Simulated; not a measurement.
MnCo (Pm-3m); parallel moments.

```
CELL_PARAMETERS angstrom
2.85360 0.00000 0.00000
0.00000 2.85360 0.00000
0.00000 0.00000 2.85360
ATOMIC_POSITIONS crystal
Mn 0.00000 0.00000 0.00000
Co 0.50000 0.50000 0.50000
```

The geometry is a structure from the Materials Project, held fixed and not relaxed.

Functional, mesh and filling: PBE, 13×13×13 k mesh, Fermi–Dirac smearing of 0.1 eV. LAPW is all-electron LAPW. Site moments are integrated in spheres about the atoms. Start moments (μB): Mn1 4, Co2 2.

The self-consistent cycle went as follows.

```tsv
iteration	Harris–Foulkes energy less the last (meV)	density residual (eV)	M (μB)	∫|m| (μB)
1	243.582	8.8e-01	4.1743	4.2293
2	-1048.990	5.5e+00	4.5081	4.6019
3	164.137	8.0e-02	4.2040	4.3018
4	106.159	3.2e-03	4.1585	4.2761
5	63.073	3.9e-03	4.1278	4.2584
6	37.359	1.5e-04	4.0824	4.2197
7	21.813	3.7e-04	4.0669	4.2091
8	11.497	5.9e-03	4.0596	4.2085
9	-115.228	4.8e-01	4.0262	4.1513
10	4.018	1.3e-05	4.0423	4.1936
11	0.156	2.8e-05	4.0293	4.1858
12	-0.026	3.1e-04	4.0289	4.1848
13	-0.036	9.9e-05	4.0311	4.1872
14	0.001	1.3e-05	4.0303	4.1867
15	0.000	5.1e-08	4.0303	4.1867
16	0.000	3.9e-08	4.0303	4.1866
17	0.000	1.2e-09	4.0303	4.1866
```

Site moments (μB): Mn1 2.82, Co2 1.25. Cell moment 4.03 μB.

The runs typed with the search for lower states off end where their start leads. The magnetic state is the one that this cell and start allow. It needn't be the compound's measured order, which may need a larger cell or be absent.

Timing: the run behind this (2 atoms in its input) took 48 s (wall time) on one thread of Intel Xeon Platinum 8488C (Sapphire Rapids), with a peak memory of 0.57 GiB. Command: `dft run input.yaml --threads 1 --pin off --max-ram 3072MiB --backend cpu --events-out ev --progress --plain --runs-dir out`. The host was shared, and the program was a development build.
